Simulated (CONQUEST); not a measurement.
# HgSe (F-43m) in CONQUEST: notebook, part 2 of 2

CONQUEST 1.3.

## Step 6: Equation of state, PBE, 28.63 Å³/atom (volume scaled by 1.02)

Contents of Conquest_input:

```
IO.Title HgSe
IO.Coordinates coords.dat
IO.FractionalAtomicCoords T
IO.Iprint 2
IO.Iprint_init 1
General.NumberOfSpecies 2
General.PseudopotentialType hamann
AtomMove.TypeOfRun static
AtomMove.FullStress T
Grid.PointsAlongX 48
Grid.PointsAlongY 48
Grid.PointsAlongZ 60
DM.SolutionMethod diagon
Diag.MPMesh T
Diag.GammaCentred T
Diag.MPMeshX 6
Diag.MPMeshY 6
Diag.MPMeshZ 5
Diag.kT 0.00183747
minE.SCTolerance 1e-6
SC.MaxIters 100
IO.AtomChargeOutput T
%block ChemicalSpeciesLabel
1 200.590 Hg
2 78.960 Se
%endblock
```

Contents of coords.dat:

```
    8.1754428856     0.0000000000     0.0000000000
    0.0000000000     8.1754428856     0.0000000000
    0.0000000000     0.0000000000    11.5618222075
4
  0.0000000000   0.0000000000   0.0000000000 1 T T T
  0.5000000000   0.5000000000   0.5000000000 1 T T T
  0.0000000000   0.5000000000   0.2500000000 2 T T T
  0.5000000000   0.0000000000   0.7500000000 2 T T T
```

Potentials or basis: PseudoDojo NC PBE, SZ, grid of 48 × 48 × 60 points.

Launch:

```console
$ Conquest
```

Results (log left out):

```
Free energy            : -15659.9451 eV
Pressure               : 13.2 GPa
Band gap on the k mesh : none (metal or under the smearing width)
Mulliken charges       : Hg +0.75; Se -0.75 e
```

Caveat: the atomic basis is small; Mulliken charges move with the basis; the basis of atomic orbitals isn't converged, which shifts pressures, moduli and gaps.

## Step 7: Equation of state, PBE, 29.19 Å³/atom (volume scaled by 1.04)

Conquest_input is that of step 6.

Contents of coords.dat:

```
    8.2285316648     0.0000000000     0.0000000000
    0.0000000000     8.2285316648     0.0000000000
    0.0000000000     0.0000000000    11.6369010787
4
  0.0000000000   0.0000000000   0.0000000000 1 T T T
  0.5000000000   0.5000000000   0.5000000000 1 T T T
  0.0000000000   0.5000000000   0.2500000000 2 T T T
  0.5000000000   0.0000000000   0.7500000000 2 T T T
```

Launch:

```console
$ Conquest
```

It converged, with:

```
Free energy            : -15660.1184 eV
Pressure               : 11.6 GPa
Band gap on the k mesh : none (metal or under the smearing width)
Mulliken charges       : Hg +0.74; Se -0.74 e
```

Caveat: the atomic basis is small; Mulliken charges move with the basis; the basis of atomic orbitals isn't converged, which shifts pressures, moduli and gaps.

## Step 8: Equation of state, PBE, 29.75 Å³/atom (volume scaled by 1.06)

Conquest_input is that of step 7.

Contents of coords.dat:

```
    8.2809441076     0.0000000000     0.0000000000
    0.0000000000     8.2809441076     0.0000000000
    0.0000000000     0.0000000000    11.7110234663
4
  0.0000000000   0.0000000000   0.0000000000 1 T T T
  0.5000000000   0.5000000000   0.5000000000 1 T T T
  0.0000000000   0.5000000000   0.2500000000 2 T T T
  0.5000000000   0.0000000000   0.7500000000 2 T T T
```

Launch:

```console
$ Conquest
```

The run converged. Its results:

```
Free energy            : -15660.2704 eV
Pressure               : 10.1 GPa
Band gap on the k mesh : none (metal or under the smearing width)
Mulliken charges       : Hg +0.72; Se -0.72 e
```

Caveat: the atomic basis is small; Mulliken charges move with the basis; the basis of atomic orbitals isn't converged, which shifts pressures, moduli and gaps.

## Step 9: Equation of state, LDA, 26.38 Å³/atom (volume scaled by 0.94)

Conquest_input is that of step 8.

Contents of coords.dat:

```
    7.9558609272     0.0000000000     0.0000000000
    0.0000000000     7.9558609272     0.0000000000
    0.0000000000     0.0000000000    11.2512864238
4
  0.0000000000   0.0000000000   0.0000000000 1 T T T
  0.5000000000   0.5000000000   0.5000000000 1 T T T
  0.0000000000   0.5000000000   0.2500000000 2 T T T
  0.5000000000   0.0000000000   0.7500000000 2 T T T
```

Potentials or basis: PseudoDojo NC LDA, DZP, grid of 48 × 48 × 60 points.

Launch:

```console
$ Conquest
```

The run converged. Its results:

| Quantity | Value |
| --- | --- |
| Free energy | -15667.4495 eV |
| Pressure | 5.2 GPa |
| Band gap on the k mesh | none (metal or under the smearing width) |
| Mulliken charges | Hg +0.51; Se -0.51 e |

Caveat: Mulliken charges move with the basis; the basis of atomic orbitals isn't converged, which shifts pressures, moduli and gaps; the run breaks the cell's symmetry a little.

## Step 10: Equation of state, LDA, 26.94 Å³/atom (volume scaled by 0.96)

Conquest_input is that of step 9.

Contents of coords.dat:

```
    8.0118899628     0.0000000000     0.0000000000
    0.0000000000     8.0118899628     0.0000000000
    0.0000000000     0.0000000000    11.3305234458
4
  0.0000000000   0.0000000000   0.0000000000 1 T T T
  0.5000000000   0.5000000000   0.5000000000 1 T T T
  0.0000000000   0.5000000000   0.2500000000 2 T T T
  0.5000000000   0.0000000000   0.7500000000 2 T T T
```

Launch:

```console
$ Conquest
```

It converged, with:

```
Free energy            : -15667.5101 eV
Pressure               : 3.5 GPa
Band gap on the k mesh : none (metal or under the smearing width)
Mulliken charges       : Hg +0.50; Se -0.50 e
```

Caveat: Mulliken charges move with the basis; the basis of atomic orbitals isn't converged, which shifts pressures, moduli and gaps.

## Step 11: Equation of state, LDA, 27.51 Å³/atom (volume scaled by 0.98)

Conquest_input is that of step 10.

Contents of coords.dat:

```
    8.0671461224     0.0000000000     0.0000000000
    0.0000000000     8.0671461224     0.0000000000
    0.0000000000     0.0000000000    11.4086674562
4
  0.0000000000   0.0000000000   0.0000000000 1 T T T
  0.5000000000   0.5000000000   0.5000000000 1 T T T
  0.0000000000   0.5000000000   0.2500000000 2 T T T
  0.5000000000   0.0000000000   0.7500000000 2 T T T
```

Launch:

```console
$ Conquest
```

Results (log left out):

```yaml
Free_energy: -15667.5484 eV
Pressure: 2.0 GPa
Band_gap_on_the_k_mesh: none (metal or under the smearing width)
Mulliken_charges: Hg +0.49; Se -0.49 e
```

Caveat: Mulliken charges move with the basis; the basis of atomic orbitals isn't converged, which shifts pressures, moduli and gaps.

## Step 12: Equation of state, LDA, 28.07 Å³/atom

Conquest_input is that of step 11.

Contents of coords.dat:

```
    8.1216555200     0.0000000000     0.0000000000
    0.0000000000     8.1216555200     0.0000000000
    0.0000000000     0.0000000000    11.4857553855
4
  0.0000000000   0.0000000000   0.0000000000 1 T T T
  0.5000000000   0.5000000000   0.5000000000 1 T T T
  0.0000000000   0.5000000000   0.2500000000 2 T T T
  0.5000000000   0.0000000000   0.7500000000 2 T T T
```

Potentials or basis: PseudoDojo NC LDA, DZP, grid of 48 × 48 × 60 points.

Launch:

```console
$ Conquest
```

Hardware: 1 thread of Intel Xeon 6975P-C (Granite Rapids), shared host.

The run converged. Its results:

| Item | Value |
| --- | --- |
| Free energy | -15667.5676 eV |
| Pressure | 0.8 GPa |
| Band gap on the k mesh | none (metal or under the smearing width) |
| Mulliken charges | Hg +0.48; Se -0.48 e |

Caveat: Mulliken charges move with the basis; the basis of atomic orbitals isn't converged, which shifts pressures, moduli and gaps.

## Step 13: Equation of state, LDA, 28.63 Å³/atom (volume scaled by 1.02)

Conquest_input is that of step 12.

Contents of coords.dat:

```
    8.1754428856     0.0000000000     0.0000000000
    0.0000000000     8.1754428856     0.0000000000
    0.0000000000     0.0000000000    11.5618222075
4
  0.0000000000   0.0000000000   0.0000000000 1 T T T
  0.5000000000   0.5000000000   0.5000000000 1 T T T
  0.0000000000   0.5000000000   0.2500000000 2 T T T
  0.5000000000   0.0000000000   0.7500000000 2 T T T
```

Launch:

```console
$ Conquest
```

It converged, with:

| Property | Result |
| --- | --- |
| Free energy | -15667.5700 eV |
| Pressure | -0.4 GPa |
| Band gap on the k mesh | none (metal or under the smearing width) |
| Mulliken charges | Hg +0.47; Se -0.47 e |

Caveat: Mulliken charges move with the basis; the basis of atomic orbitals isn't converged, which shifts pressures, moduli and gaps.

## Step 14: Equation of state, LDA, 29.19 Å³/atom (volume scaled by 1.04)

Conquest_input is that of step 13.

Contents of coords.dat:

```
    8.2285316648     0.0000000000     0.0000000000
    0.0000000000     8.2285316648     0.0000000000
    0.0000000000     0.0000000000    11.6369010787
4
  0.0000000000   0.0000000000   0.0000000000 1 T T T
  0.5000000000   0.5000000000   0.5000000000 1 T T T
  0.0000000000   0.5000000000   0.2500000000 2 T T T
  0.5000000000   0.0000000000   0.7500000000 2 T T T
```

Launch:

```console
$ Conquest
```

Hardware: 1 thread of Intel Xeon 6975P-C (Granite Rapids), shared host.

It converged, with:

- Free energy: -15667.5567 eV
- Pressure: -1.5 GPa
- Band gap on the k mesh: none (metal or under the smearing width)
- Mulliken charges: Hg +0.46; Se -0.46 e

Caveat: Mulliken charges move with the basis; the basis of atomic orbitals isn't converged, which shifts pressures, moduli and gaps.

## Step 15: Equation of state, LDA, 29.75 Å³/atom (volume scaled by 1.06)

Conquest_input is that of step 14.

Contents of coords.dat:

```
    8.2809441076     0.0000000000     0.0000000000
    0.0000000000     8.2809441076     0.0000000000
    0.0000000000     0.0000000000    11.7110234663
4
  0.0000000000   0.0000000000   0.0000000000 1 T T T
  0.5000000000   0.5000000000   0.5000000000 1 T T T
  0.0000000000   0.5000000000   0.2500000000 2 T T T
  0.5000000000   0.0000000000   0.7500000000 2 T T T
```

Potentials or basis: PseudoDojo NC LDA, DZP, grid of 48 × 48 × 60 points.

Launch:

```console
$ Conquest
```

Hardware: 1 thread of Intel Xeon 6975P-C (Granite Rapids), shared host.

It converged, with:

```yaml
Free_energy: -15667.5301 eV
Pressure: -2.4 GPa
Band_gap_on_the_k_mesh: none (metal or under the smearing width)
Mulliken_charges: Hg +0.45; Se -0.45 e
```

Caveat: Mulliken charges move with the basis; the basis of atomic orbitals isn't converged, which shifts pressures, moduli and gaps.

## Step 16: Equation of state, LDA

Potentials or basis: PseudoDojo NC LDA, DZP, grid of 48 × 48 × 60 points.

No new run: the results of the series are fitted here.

Results:

```yaml
Equilibrium_volume: 28.42 Å³/atom
Bulk_modulus: 57 GPa
Pressure_derivative_of_the_bulk_modulus: "5.1 (rough: it moves with the points fitted)"
```

Energy against volume, from the lowest point:
```tsv
volume (Å³/atom)	energy (meV/atom)
26.383	30.12
26.944	14.96
27.505	5.40
28.067	0.59
28.628	0.00
29.189	3.33
29.751	9.97
```

Caveat: the DZP basis gives volumes some 2 % larger than converged bases do, and moduli off by several per cent; the basis of atomic orbitals isn't converged, which shifts pressures, moduli and gaps. Spin-orbit coupling is left out, which matters for the levels of Hg.

## Step 17: For comparison

An earlier run on the cell as given: functional PBE; potentials or basis PseudoDojo NC PBE, DZP, grid cutoff 120 Ha; k mesh 6 × 6 × 5; occupations fermi-dirac, width 0.05 eV; no spin polarisation.

* Pressure: 5.9 GPa
* Band gap on the k mesh: none (metal or under the smearing width)
* Mulliken charges: Hg +0.51; Se -0.51 e

## Step 18: Against experiment

Step 16. Measured bulk modulus of HgSe: 51.6 GPa (quoted in “The pseudo-binary mercury chalcogenide alloy HgSe0.7S0.3 at high pressure: a mechanism of the zinc blende/cinnabar reconstructive phase transition”, 2002, arxiv:cond-mat/0209548). This calculation gives 57 GPa (+11.2 %). The fit is for a static lattice scaled at fixed shape and fixed fractional positions.
